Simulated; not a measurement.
## Li₄Be₃P₃ClO₁₂ — electric field gradients

The cell is a computed structure from the Materials Project (it need not be an observed phase), taken as it stands.

```xyz
46
Lattice="8.1147 0.0000 0.0000 0.0000 8.1147 0.0000 0.0000 0.0000 8.1147" Properties=species:S:1:pos:R:3 pbc="T T T"
Li    2.6356    2.6356    5.4791
Li    5.4791    2.6356    2.6356
Li    1.4217    6.6930    6.6930
Li    6.6930    1.4217    6.6930
Li    1.4217    1.4217    1.4217
Li    6.6930    6.6930    1.4217
Li    5.4791    5.4791    5.4791
Li    2.6356    5.4791    2.6356
Be    4.0574    6.0861    0.0000
Be    2.0287    0.0000    4.0574
Be    0.0000    4.0574    2.0287
Be    4.0574    2.0287    0.0000
Be    0.0000    4.0574    6.0861
Be    6.0861    0.0000    4.0574
P     4.0574    0.0000    2.0287
P     0.0000    2.0287    4.0574
P     2.0287    4.0574    0.0000
P     0.0000    6.0861    4.0574
P     4.0574    0.0000    6.0861
P     6.0861    4.0574    0.0000
Cl    4.0574    4.0574    4.0574
Cl    0.0000    0.0000    0.0000
O     2.9547    0.6701    5.2261
O     5.1601    7.4447    5.2261
O     0.6701    5.2261    2.9547
O     2.9547    7.4447    2.8886
O     5.1601    0.6701    2.8886
O     5.2261    2.9547    0.6701
O     3.3873    7.0121    6.9460
O     7.4447    2.8886    2.9547
O     6.9460    4.7275    1.1027
O     5.2261    5.1601    7.4447
O     1.1027    6.9460    4.7275
O     4.7275    1.1027    6.9460
O     7.4447    5.2261    5.1601
O     1.1027    1.1688    3.3873
O     2.8886    5.1601    0.6701
O     1.1688    4.7275    7.0121
O     0.6701    2.8886    5.1601
O     6.9460    3.3873    7.0121
O     7.0121    1.1688    4.7275
O     1.1688    3.3873    1.1027
O     4.7275    7.0121    1.1688
O     2.8886    2.9547    7.4447
O     7.0121    6.9460    3.3873
O     3.3873    1.1027    1.1688
```

Atom numbers follow the list; atoms alike are taken as one site, whose name carries the number of the first.

All values are calculated (DFT, r2SCAN, plane waves and PAW, scalar-relativistic, 500 eV cutoff, Γ-centred 3×3×3 k-points, Fermi–Dirac smearing 0.02 eV), not measured.

Conventions: |V_zz| ≥ |V_yy| ≥ |V_xx|, η = (V_xx − V_yy)/V_zz, C_Q = eQV_zz/h. Directions are in the Cartesian axes of the cell vectors above, for the atom listed; none is given where the gradient is under 0.02 or η is above 0.95.

Problem. Which values are expected at the nuclei?

Solution. 

| site | first atom | first shell | V_zz (10²¹ V/m²) | η | direction of V_zz (x, y, z) |
| --- | --- | --- | --- | --- | --- |
| Li | 1 | 3 O at 2.01 Å, 1 Cl at 2.46 Å; also 3 O at 2.98 Å | 0.006 | 0.00 | – |
| Be | 9 | 4 O at 1.63 Å | -0.072 | 0.00 | 0.00 1.00 0.00 |
| P | 15 | 4 O at 1.55 Å | -0.21 | 0.00 | 0.00 0.00 1.00 |
| Cl | 21 | 4 Li at 2.46 Å | 0.00 | – | – |
| O | 23 | 1 P at 1.55 Å, 1 Be at 1.63 Å, angle 128°; also 2 Li at 2.01–2.98 Å | 9.68 | 0.33 | 0.73 -0.35 0.58 |

An axis of threefold or higher order runs through Li, Be and P, so V_zz lies along it and η is zero. Cl sits on a cubic site, where every gradient vanishes.

The largest force is 0.4 eV/Å, so the atoms aren't at the calculated equilibrium and relaxing them would move these values.

Hardware: 1 thread of Arm Neoverse V1 (aarch64; 28 cores open to the job, memory cap 2.5 GiB, no GPU), a shared host with a load of 0.9 a core. Wall time 2.5 min, CPU time 2.5 min, peak memory 1.7 GiB.
